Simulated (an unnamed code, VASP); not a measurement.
This is a calculation of Ti2O for VASP 6.6.1.

File INCAR:

```
PREC = Accurate ; ENCUT = 520
EDIFF = 1E-7 ; ISMEAR = -1
SIGMA = 0.05 ; LREAL = F
LASPH = T ; NELM = 100
ALGO = Normal ; ISIF = 2
LWAVE = F ; LCHARG = F
GGA = PE ; NBANDS = 22
```

File KPOINTS:

```
Automatic mesh
0
Gamma
  10 10 6
```

Contents of POSCAR:

```
Ti2O
1.0
    2.8799438119      0.0000000000      0.0000000000
   -1.4399719060      2.4941045026      0.0000000000
    0.0000000000      0.0000000000      4.6493030025
Ti O
2 1
Direct
    0.3333333333      0.6666666667      0.7212600000
    0.6666666667      0.3333333333      0.2787400000
    0.0000000000      0.0000000000      0.0000000000
```

Potentials or basis: VASP PAW PBE potentials, release 64 (Ti_sv, O).

Run with:

```sh
$ cat potpaw_PBE.64/Ti_sv/POTCAR potpaw_PBE.64/O/POTCAR > POTCAR
$ mpirun -np 1 vasp_std > vasp.out
```

Question: Translate it to the unnamed code. Potentials there: unnamed-code PAW.

Answer: As run (the cutoff follows the program's own potentials):

The input input.yaml:

```yaml
crystal:
  lattice:
    - [2.8799438119, 0.0, 0.0]
    - [-1.439971906, 2.4941045026, 0.0]
    - [0.0, 0.0, 4.6493030025]
  atoms:
    - { symbol: Ti, position: [0.3333333333, 0.6666666667, 0.72126] }
    - { symbol: Ti, position: [0.6666666667, 0.3333333333, 0.27874] }
    - { symbol: O, position: [0.0, 0.0, 0.0] }
hamiltonian:
  xc: pbe
  pseudopotentials: { kind: paw }
kpoints:
  mp_grid: { grid: [10, 10, 6] }
scf:
  occupations: { method: fermi_dirac, width: 0.05 }
output:
  forces: true
  stress: true
  eigenvalues: true
```

Potentials or basis: unnamed-code PAW.

Launch:

```sh
$ dft run input.yaml --threads 1 --pin off --max-ram 3584MiB --backend cpu --events-out ev --progress --plain --runs-dir out
```

Both were run:

|  | VASP | unnamed code | unnamed code less VASP |
| --- | --- | --- | --- |
| gap on the k mesh at the Fermi level (eV) | none | none | - |
| pressure (GPa) | 22.3 | 22.1 | -0.18 |
| largest component of the traceless stress (GPa) | 4.67 | 4.65 | -0.025 |
| rms of the force components (eV/Å) | 0.506 | 0.533 | +0.0267 |

Atom by atom the forces differ by 0.027 eV/Å (rms over components). A gap of «none» marks a metal or a gap that the smearing closes.

Caveats: semilocal functionals often make such compounds metallic where correlation or magnetic order opens a gap, which also shifts bond lengths; forces of over 1 eV/Å show positions far from the minimum, so gaps and moduli don't describe the material at rest; the pressure holds a Pulay correction of +0.4 GPa for the finite cutoff (unnamed code).

Cost of the runs:

|  | VASP | unnamed code |
| --- | --- | --- |
| wall time | not given | 2 s |
| run on | 1 core | 1 thread |
| processor | AMD EPYC 9R45 (Zen 5) | Intel Xeon at 2.3 GHz |
| launch command | `mpirun -np 1 vasp_std > vasp.out` | `dft run input.yaml --threads 1 --pin off --max-ram 3584MiB --backend cpu --events-out ev --progress --plain --runs-dir out` |

Each run was timed once on a shared host, so it is rough. A time includes anything else that the run computed. The unnamed code was a development build. These times show the scale of the cost.
